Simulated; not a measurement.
La₂O₃ (P-3m1) from a database structure: an output whose functional has been blanked. The cell was relaxed beforehand with r2SCAN.

```
La O
1.0
     7.00693   -1.96784   -0.18950
     7.00693    1.96784   -0.18950
    -1.79863    0.00000    8.98625
La O
6 9
Direct
  0.30686 0.30686 0.85985
  0.64019 0.64019 0.52651
  0.69314 0.69314 0.14015
  0.02648 0.02648 0.80681
  0.35981 0.35981 0.47349
  0.97352 0.97352 0.19319
  0.15982 0.15982 0.67351
  0.16665 0.16665 0.33332
  0.50686 0.50686 0.65982
  0.17352 0.17352 0.99315
  0.82648 0.82648 0.00685
  0.84018 0.84018 0.32649
  0.49314 0.49314 0.34018
  0.83335 0.83335 0.66668
  0.50000 0.50000 0.00000
```

```
scf.n_extra_bands = 7 over 60 filled bands (N_el = 120.0): the run solves 67 bands
Pseudopotential: La, paw, valence charge 11, recommended cutoff 420 eV
Pseudopotential: O, paw, valence charge 6, recommended cutoff 420 eV
Crystal: 15 atoms, lattice volume = 246.472 Å³
Basis set: ecut = 420 eV, 4855 PW (Γ)
Symmetry: 4 space group operations
Space group: C2/m (ITA 12)
k-points: 14 of 32
[warm-up without exact exchange]
SCF 1 stopped early in 3 iterations: F = -42636.192828 eV  dr2 = 1.42e-3
[exact exchange on]
SCF 2 stopped early in 9 iterations: F = -42656.033843 eV  dr2 = 4.59e-6
hybrid outer 1: dexx = +1.524e-1 eV, tail = 2.96e-4 eV
SCF 3 converged in 7 iterations: F = -42656.028706 eV  dr2 = 3.01e-9
hybrid outer 2: dexx = +7.145e-6 eV, tail = 1.30e-7 eV, Δε = 4.74e-3 eV, ΔF = 2.02e-3 eV/Å
SCF 4 converged in 2 iterations: F = -42656.028706 eV  dr2 = 1.79e-9
hybrid outer 3: dexx = +2.653e-9 eV, tail = 3.86e-9 eV, Δε = 5.25e-5 eV, ΔF = 2.38e-4 eV/Å
hybrid SCF converged: 3 outer / 18 inner (+3 warm-up)
Free energy (F): -42656.028706 eV
Fermi energy:    8.317682 eV
--- Per-component energies (eV) ---
  E_band       = -272.655554
  E_kinetic    = 2745.434696
  E_local      = -4606.318189
  E_nonlocal   = 988.632228
  E_hartree    = 1650.178932
  E_xc         = -1169.836729
  E_vxc        = -1352.232346
  E_exx        = -357.293721
  E_paw        = -33924.073329
  E_vpaw       = -633.963106
  E_ewald      = -7981.493008
  E_core_change = -1.281091
--- Forces (eV/Å), atoms counted from 1 ---
  atom   1  La    -0.14912      0.00000      0.08677
  atom   2  La    -0.14906      0.00000      0.08676
  atom   3  La      0.14912      0.00000    -0.08677
  atom   4  La      0.14900      0.00000    -0.08677
  atom   5  La      0.14906      0.00000    -0.08676
  atom   6  La    -0.14900      0.00000      0.08677
  atom   7  O       0.02227      0.00000    -0.01208
  atom   8  O       0.00010      0.00000      0.00012
  atom   9  O     -0.02239      0.00000      0.01212
  atom  10  O     -0.02240      0.00000      0.01205
  atom  11  O       0.02240      0.00000    -0.01205
  atom  12  O     -0.02227      0.00000      0.01208
  atom  13  O       0.02239      0.00000    -0.01212
  atom  14  O     -0.00010      0.00000    -0.00012
  atom  15  O       0.00000      0.00000      0.00000
--- Stress (GPa, compression-positive) ---
       -0.851131       0.000000      -0.281591
        0.000000      -1.333779       0.000000
       -0.281591       0.000000      -1.148838
  P = ⅓ Tr σ = -1.1112 GPa (-11.112 kbar)
--- Band table (eV; the first three rows and the last of 14) ---
  k-point 0: bands = […, 7.9285, 8.0711, 8.0712, 8.1549, 8.1551, 8.2265, 14.9030, 14.9031, 15.1009, 15.3062, …]
  k-point 1: bands = […, 7.9235, 8.0047, 8.0047, 8.1874, 8.1874, 8.3177, 15.0610, 15.0612, 15.3111, 15.5039, …]
  k-point 2: bands = […, 7.8763, 7.8902, 7.9812, 8.1373, 8.1565, 8.2624, 14.7806, 14.9364, 15.3151, 15.5644, …]
  k-point 13: bands = […, 7.8719, 7.8720, 7.9151, 7.9154, 8.0232, 8.0243, 14.9331, 14.9331, 15.6030, 15.6034, …]
```

Levels at the listed points, from bands.tsv (eV from the Fermi energy, bands near the gap, counted from 0):
```tsv
# k_distance	band_55	band_56	band_57	band_58	band_59	band_60	band_61	band_62	band_63
# fermi_ev = 8.317682
# [0, 0, 0] at k_distance = 0.000000
# [0.3333694588, -0.3333694588, 0] at k_distance = 1.064428
# [0.6666305412, 0.3333694588, 1] at k_distance = 2.129029
# [0.5, 0.5, 1] at k_distance = 2.661070
# [0, 0, 1.5] at k_distance = 3.173906
# [0.1666442324, -0.1666442324, 1.5] at k_distance = 3.705990
# [-0.1666442324, -0.8333557676, 0.5] at k_distance = 4.770547
# [-0.5, -0.5, 0.5] at k_distance = 5.834932
# [0, -0.5, 1] at k_distance = 6.756703
# [0, 0.5, 0.5] at k_distance = 8.433520
# [0.125, -0.375, -0.5] at k_distance = 10.241884
# levels_relative_to = fermi_ev
0.000	-0.247	-0.247	-0.163	-0.163	-0.091	6.585	6.585	6.783	6.989
1.064	-0.247	-0.247	-0.163	-0.162	-0.127	6.029	6.584	6.584	7.417
2.129	-0.247	-0.247	-0.163	-0.162	-0.127	6.029	6.584	6.584	7.417
2.661	-0.514	-0.459	-0.317	-0.158	-0.158	6.127	7.044	7.044	7.313
3.174	-0.313	-0.313	-0.130	-0.130	0.000	6.743	6.743	6.993	7.186
3.706	-0.403	-0.403	-0.306	-0.306	-0.236	6.615	6.615	6.620	7.285
4.771	-0.403	-0.403	-0.306	-0.306	-0.236	6.615	6.615	6.620	7.285
5.835	-0.446	-0.403	-0.402	-0.294	-0.293	6.615	6.615	7.285	7.286
6.757	-0.481	-0.394	-0.344	-0.344	0.000	6.298	6.298	6.993	7.185
8.434	-0.376	-0.376	-0.317	-0.083	-0.083	6.126	6.689	6.689	7.336
10.242	-0.418	-0.359	-0.337	-0.176	-0.022	6.190	6.536	6.821	7.320
```
In order the rows are Γ, C, C₂, Y₂, M₂, D, D₂, A, L₂, V₂, (1/8, -3/8, -1/2).

Task: Which functional gave these numbers?
A. PBE0
B. Hartree-Fock
C. HSE06
D. r2SCANh

Result: A. PBE0. The exchange loop and the term E_exx show exact exchange. With PBE0 the valence top lies at M₂ and the conduction bottom at C, 6.03 eV higher; the smallest vertical gap, at C, is 6.16 eV. Among hybrids the size of the gap and of E_exx follows the share and range of exact exchange. The stress of a hybrid is loosely converged here. Within one family of functionals the choice rests on the size of the gap and stress, not on a line of the log.

It took 2.6 min on 1 × NVIDIA H100 80GB HBM3 with 2 threads of AMD EPYC 7R13 Processor (Zen 3) (shared host); peak host memory 3.6 GiB.

No spin polarisation and no zero-point or thermal motion.

The runs are scalar-relativistic, without spin-orbit coupling.

The meshes of the hybrids are coarse, so their gaps aren't converged to the digits shown.
